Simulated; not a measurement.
Here is an input file for Cs2CaH4, space group I4/mmm. Write the same calculation for the Python package.

```yaml
crystal:
  lattice:
    - [-2.301555, 2.301555, 7.753884]
    - [2.301555, -2.301555, 7.753884]
    - [2.301555, 2.301555, -7.753884]
  atoms:
    - { symbol: Cs, position: [0.648059, 0.648059, 0.0] }
    - { symbol: Cs, position: [0.351941, 0.351941, 0.0] }
    - { symbol: Ca, position: [0.0, 0.0, 0.0] }
    - { symbol: H, position: [0.851477, 0.851477, 0.0] }
    - { symbol: H, position: [0.148523, 0.148523, 0.0] }
    - { symbol: H, position: [0.0, 0.5, 0.5] }
    - { symbol: H, position: [0.5, 0.0, 0.5] }
kpoints:
  mp_grid: { kspacing: 0.4 }
hamiltonian:
  xc: pbesol
scf:
  occupations: { method: fixed }
basis:
  ecutwfc: "31 Ry"
  ecutrho_ratio: 6
output:
  stress: true
  eigenvalues: true
accuracy: medium
```

The program run on that file:
```console
$ dft run input.yaml --threads 1 --pin off --max-ram 3072MiB --backend cpu --events-out ev --progress --plain --runs-dir out
basis.fft_grid_basis auto: the FFT boxes are laid along the combinations [[1, 0, 1], [0, 1, 1], [0, 0, 1]] of the cell's own vectors, 4.603, 4.603 and 8.409 Å long. The dense box has 40×40×72 points. Along the cell's own vectors, as sized, it would have 72×72×72, 3.24 times as many. Of the 16 symmetry operations that the crystal satisfies within crystal.symmetry.tolerance (time reversal apart; of a slab, those that keep its plane) the dense box along the cell's own vectors carries 16, and the one as laid loses 12 of those. basis.fft_grid_basis: typed keeps the cell's own vectors: state it where this run's energies or levels are differenced outside the engine with another run's, or held beside a run that keeps those vectors.
Engine: dft, aarch64-unknown-linux-gnu
Pseudopotentials: kind: paw
Pseudopotential: Cs, paw, valence charge 9, recommended cutoff 420 eV (normal), Cs.paw
Pseudopotential: Ca, paw, valence charge 10, recommended cutoff 420 eV (normal), Ca.paw
Pseudopotential: H, paw, valence charge 1, recommended cutoff 420 eV (normal), H.paw
Functional definition: PBEsol
  exchange = pbesol_x
  correlation = pbesol_c
Crystal: 7 atoms, lattice volume = 164.294 Å³
Basis set: ecut = 421.77648681281397 eV, 3209 PW (Γ), FFT grids on a1+a3, a2+a3, a3
Bands: 23, of which v1, the nominal top of the filled ones, is band 16 counted from 1 (15 counted from 0)
Symmetry: 16 space group operations
Space group: I4/mmm (ITA 139), of the structure as read, at distance tolerance 5.5e-5 Å
k-points: 18 of 125
Non-local potential: Cs, projectors of the file, l = 0: 3, l = 1: 2, l = 2: 2, l = 3: 2
Non-local potential: Ca, projectors of the file, l = 0: 3, l = 1: 2, l = 2: 2
Non-local potential: H, projectors of the file, l = 0: 2, l = 1: 1
PAW form: soft (Blöchl's): semilocal exchange-correlation on the pseudo side does not see the compensation charge
PAW frozen core: Cs, regenerated for the run's functional, and the local potential with it (the file was generated under x = pbe(κ = 0.804, μ = 0.2195149727645171), c = pbe(β = 0.06672455060314922))
PAW frozen core: Ca, regenerated for the run's functional, and the local potential with it (the file was generated under x = pbe(κ = 0.804, μ = 0.2195149727645171), c = pbe(β = 0.06672455060314922))
PAW one-centre angular grid: Cs, 194 points (default); XC on 64 Gauss nodes
PAW one-centre angular grid: Ca, 110 points (default); XC on 64 Gauss nodes
PAW one-centre angular grid: H, 110 points (default); XC on 64 Gauss nodes
Initial density: superposition of atomic densities (neutral atoms: chi_scale 0, normalization atom), corrected by the library's trained network
Initial wavefunctions: pseudopotential atomic-orbital guess
Functional: x = pbesol(κ = 0.804, μ = 0.12345679012345678), c = pbesol(β = 0.046)
SCF iter   1: F=—  HF=-13030.399918 eV  |F-HF|=—  |Δ(HF+E_count)|=         —  Δρ=5.31e-3  dr2=4.25e-2  ethr=1.77e-3  ⟨swp⟩=4.9  Hψ=1761  notcnv=0  defer=76
preconditioner: auto → Resta (q_TF=auto, 2.077 Å⁻¹)  ε∞=2.8  [insulator: Δε(μ)=2.952 eV  Ē_g=9.544 eV  n_scr=24 (ndim 8)  ℏωp=13.0 eV  f_vac=0.024  ε∞_Penn≈2.8]
SCF iter   2: F=—  HF=-13030.388831 eV  |F-HF|=—  |Δ(HF+E_count)|=   1.11e-2  Δρ=2.16e-3  dr2=7.45e-3  ethr=1.33e-4  ⟨swp⟩=2.0  Hψ=622  notcnv=0  defer=84
SCF iter   3: F=—  HF=-13030.386817 eV  |F-HF|=—  |Δ(HF+E_count)|=   2.01e-3  Δρ=2.16e-4  dr2=6.48e-5  ethr=2.33e-5  ⟨swp⟩=2.0  Hψ=521  notcnv=0  defer=72
automatic band count: iteration 3 solves 22 bands in place of 23: the levels show a gap, and the empty bands left out lie too high to hold charge; the band table lists the bands solved (type scf.n_extra_bands for more)
SCF iter   4: F=—  HF=-13030.386835 eV  |F-HF|=—  |Δ(HF+E_count)|=   1.75e-5  Δρ=5.73e-5  dr2=4.58e-6  ethr=2.03e-7  ⟨swp⟩=2.0  Hψ=651  notcnv=0  defer=69
SCF iter   5: F=—  HF=-13030.386836 eV  |F-HF|=—  |Δ(HF+E_count)|=   1.68e-6  Δρ=1.64e-5  dr2=2.87e-7  ethr=1.43e-8  ⟨swp⟩=2.0  Hψ=560  notcnv=0  defer=69
SCF iter   6: F=-13030.386837 eV  HF=-13030.386837 eV  |F-HF|=1.58e-8  |Δ(HF+E_count)|=   3.54e-7  Δρ=2.03e-6  dr2=1.33e-8  ethr=3.13e-10  ⟨swp⟩=11.1  Hψ=2490  notcnv=0
SCF 1 converged in 6 iterations: F = -13030.386837 eV  dr2 = 1.33e-8
  greatest PAW one-centre occupation: 0.996 electrons in one spin orbital (limit 2), on the Ca atom at site 2 (counted from 0), in its partial waves of l = 0
SCF converged after 6 iterations
Free energy (F): -13030.386837 eV
Harris-Foulkes:  -13030.386837 eV  (|F-HF|=1.58e-8)
Internal energy: -13030.386837 eV  (E = F + TS)
E sigma→0 (E₀):  -13030.386837 eV
Fermi energy:    2.958904 eV
--- Per-component energies (eV) ---
  E_band       = -282.308214
  E_kinetic    = 613.573444
  E_local      = -1468.363561  (includes V_loc(G=0)·N_el)
  E_nonlocal   = 131.925093
  E_hartree    = 509.552267
  E_xc         = -516.247690
  E_vxc        = -468.232512  (∫ρ·V_xc dr)
  E_paw        = -10805.389510  (= ΣΔE_a)
  E_vpaw       = -110.317441  (= ΣTr[D̂ρ^β])
  E_aug_tail   = -0.000066  (compensation charges beyond the density's cutoff)
  E_ewald      = -1495.843929
  E_core_change = 0.407114  (= ΣΔE_core)
  E_smearing   = -0.000000  (= −TS)
  E_closure    = 0.000000  (closes the sum)
  Σ components = -13030.386837   (vs F -13030.386837, Δ=0.00e0)
--- Stress (GPa, compression-positive) ---
       -0.866314       0.000000       0.000000
        0.000000      -0.866314       0.000000
        0.000000      -0.000000      -0.841095
  P = ⅓ Tr σ = -0.8579 GPa (-8.579 kbar)
--- Band table (eV; the first three rows and the last of 18) ---
  k-point 0: bands = ["-35.9265", "-17.7323", "-17.6779", "-17.0371", "-17.0371", "-17.0008", "-4.9291", "-4.4368", "-4.4368", "-4.3307", "-4.3145", "-4.3145", "0.3478", "2.1294", "2.2595", "2.5054", "6.9783", "7.6708", "8.1973", "8.1973", "8.4394", "8.7733"]
  k-point 1: bands = ["-35.9260", "-17.7120", "-17.6685", "-17.0460", "-17.0428", "-17.0038", "-4.8395", "-4.5823", "-4.5679", "-4.5322", "-4.4257", "-4.2884", "0.9509", "2.2102", "2.6290", "2.6417", "6.5360", "7.0324", "7.2616", "7.7910", "7.9075", "8.7775"]
  k-point 2: bands = ["-35.9251", "-17.6731", "-17.6567", "-17.0603", "-17.0590", "-17.0051", "-4.8286", "-4.7674", "-4.6222", "-4.6043", "-4.5942", "-4.3799", "1.7911", "2.3320", "2.3515", "2.5078", "6.2184", "7.0247", "7.0500", "7.7254", "7.8631", "8.3548"]
  k-point 17: bands = ["-35.9262", "-17.7130", "-17.6830", "-17.0439", "-17.0366", "-17.0026", "-4.7501", "-4.6812", "-4.4774", "-4.4283", "-4.4057", "-4.2953", "0.9446", "2.1563", "2.2823", "2.3777", "7.0232", "7.3817", "7.7231", "7.8894", "8.4562", "8.4839"]
```

`cs2cah4.py`
```python
# -*- coding: utf-8 -*-
"""Single point of Cs2CaH4 through the engine session."""

from collections import Counter
import warnings

import dft as az
import numpy as np

warnings.simplefilter("ignore", az.DeckWarning)

config = {
    "crystal": {
        "lattice": [
            [-2.301555, 2.301555, 7.753884],
            [2.301555, -2.301555, 7.753884],
            [2.301555, 2.301555, -7.753884],
        ],
        "atoms": [
            {"symbol": "Cs", "position": [0.648059, 0.648059, 0.0]},
            {"symbol": "Cs", "position": [0.351941, 0.351941, 0.0]},
            {"symbol": "Ca", "position": [0.0, 0.0, 0.0]},
            {"symbol": "H", "position": [0.851477, 0.851477, 0.0]},
            {"symbol": "H", "position": [0.148523, 0.148523, 0.0]},
            {"symbol": "H", "position": [0.0, 0.5, 0.5]},
            {"symbol": "H", "position": [0.5, 0.0, 0.5]},
        ],
    },
    "kpoints": {"mp_grid": {"kspacing": 0.4}},
    "hamiltonian": {"xc": "pbesol"},
    "scf": {"occupations": {"method": "fixed"}},
    "basis": {"ecutwfc": "31 Ry", "ecutrho_ratio": 6},
    "output": {"stress": True, "eigenvalues": True},
    "accuracy": "medium",
}

outcome = az.Session.from_dict(config).plan().execute()
data = outcome.report

print("%-22s %14.5f eV" % ("F = E - TS", data["free_energy_ev"]))
print("%-22s %14.5f eV" % ("E", data["internal_energy_ev"]))
print("%-22s %14.5f eV" % ("Harris-Foulkes", data["harris_foulkes_ev"]))
print("%-22s %14.5f eV" % ("Fermi level", data["fermi_energy_ev"]))

# the stress is positive in compression
print("pressure by term (GPa)")
for term, tensor in data["stress_terms_gpa"].items():
    if np.any(tensor):
        print(f"  {term:28s} {np.trace(np.array(tensor)) / 3:12.3f}")
print(f"  {'total':28s} {np.trace(np.array(data['stress_gpa'])) / 3:12.3f}")

fermi = data["fermi_energy_ev"]
print("levels less the Fermi level (eV) at the first k-points (first spin channel where there are two)")
for k, levels in list(zip(data["kpoints_frac"], data["eigenvalues_ev"]))[:6]:
    print("k = ({:.3f}, {:.3f}, {:.3f})".format(*k))
    print("   ", " ".join(f"{e - fermi:.3f}" for e in levels))

gap = None if "band_edges_ev" not in data else data["band_edges_ev"][1] - data["band_edges_ev"][0]
print("gap on the k mesh:", "withheld (metal, or smearing too wide to tell)" if gap is None else f"{gap:.3f} eV")
print("lowest empty less highest filled band, by band count:", round(data["gap_by_band_count_ev"], 3), "eV")

terms = data["components"]
print({name: round(terms[name], 3) for name in ("e_kinetic", "e_hartree", "e_xc", "e_local", "e_nonlocal", "e_ewald", "e_paw") if name in terms})

told = Counter((n["data"]["severity"], n["data"]["kind"]) for n in outcome.notices if n["event"] == "notice")
for (severity, kind), count in sorted(told.items()):
    print(f"{severity:8s} {kind} x{count}")
```

```console
$ python cs2cah4.py
F = E - TS               -13030.38684 eV
E                        -13030.38684 eV
Harris-Foulkes           -13030.38684 eV
Fermi level                   2.95890 eV
pressure by term (GPa)
  kinetic                           398.900
  hartree                           165.636
  ewald                            -486.243
  local_pseudopotential              19.859
  nonlocal_pseudopotential           25.151
  augmentation                        7.714
  nlcc                             -176.455
  xc                                 44.542
  augmentation_tail                   0.001
  scf_correction                      0.001
  pulay_correction                    0.036
  total                              -0.858
levels less the Fermi level (eV) at the first k-points (first spin channel where there are two)
k = (0.000, 0.000, 0.000)
    -38.885 -20.691 -20.637 -19.996 -19.996 -19.960 -7.888 -7.396 -7.396 -7.290 -7.273 -7.273 -2.611 -0.830 -0.699 -0.454 4.019 4.712 5.238 5.238 5.480 5.814
k = (0.000, 0.000, 0.200)
    -38.885 -20.671 -20.627 -20.005 -20.002 -19.963 -7.798 -7.541 -7.527 -7.491 -7.385 -7.247 -2.008 -0.749 -0.330 -0.317 3.577 4.074 4.303 4.832 4.949 5.819
k = (0.000, 0.000, 0.400)
    -38.884 -20.632 -20.616 -20.019 -20.018 -19.964 -7.788 -7.726 -7.581 -7.563 -7.553 -7.339 -1.168 -0.627 -0.607 -0.451 3.260 4.066 4.091 4.767 4.904 5.396
k = (0.000, 0.200, 0.000)
    -38.885 -20.681 -20.633 -20.003 -19.996 -19.962 -7.831 -7.581 -7.444 -7.371 -7.274 -7.272 -2.255 -0.829 -0.464 -0.347 3.870 4.238 4.965 5.047 5.081 5.428
k = (0.000, 0.200, 0.200)
    -38.884 -20.650 -20.624 -20.016 -20.004 -19.964 -7.816 -7.754 -7.567 -7.455 -7.411 -7.299 -1.467 -0.775 -0.383 -0.166 3.458 3.549 4.392 4.659 4.732 5.588
k = (0.000, 0.200, 0.400)
    -38.884 -20.628 -20.620 -20.019 -20.018 -19.964 -7.762 -7.744 -7.658 -7.513 -7.490 -7.384 -1.035 -0.737 -0.663 -0.468 3.505 4.135 4.241 4.564 4.703 5.251
gap on the k mesh: 3.056 eV
lowest empty less highest filled band, by band count: 3.056 eV
{'e_kinetic': 613.573, 'e_hartree': 509.552, 'e_xc': -516.248, 'e_local': -1468.364, 'e_nonlocal': 131.925, 'e_ewald': -1495.844, 'e_paw': -10805.39}
audit    band_cg_iterations x1
audit    loop_bands_changed x1
audit    preconditioner_resolved x1
```

Reading the output:
- The settings weren't tested for convergence.
- Along an axis with an odd division the mesh misses the point at one half; a gap read on a finite mesh is an upper bound on this functional's gap.
- Semilocal gaps usually lie well under measured ones.
- The energy terms are those on the plane-wave grid, with the one-centre PAW part apart; the terms shown are only some of the summands, so they needn't add up to F.
- The computed bands are complete only to about 4.9 eV above the Fermi level.
- The Fermi level of a run with fixed occupations marks the highest occupied state on its mesh, not mid-gap.
- The zero of the levels is a convention of the potentials, so an absolute Fermi energy is no work function.
- Pressure is positive in compression.
- The structure comes from a database of computed cells and needn't be a stable or known phase.
- Levels are Kohn-Sham eigenvalues on this mesh, without spin-orbit coupling.
- Finished in 3.9 s on 1 thread of Arm Neoverse V1, on a shared host, peak memory 0.49 GiB.

(Lines on the test bed's own set-up are left out of the output.)
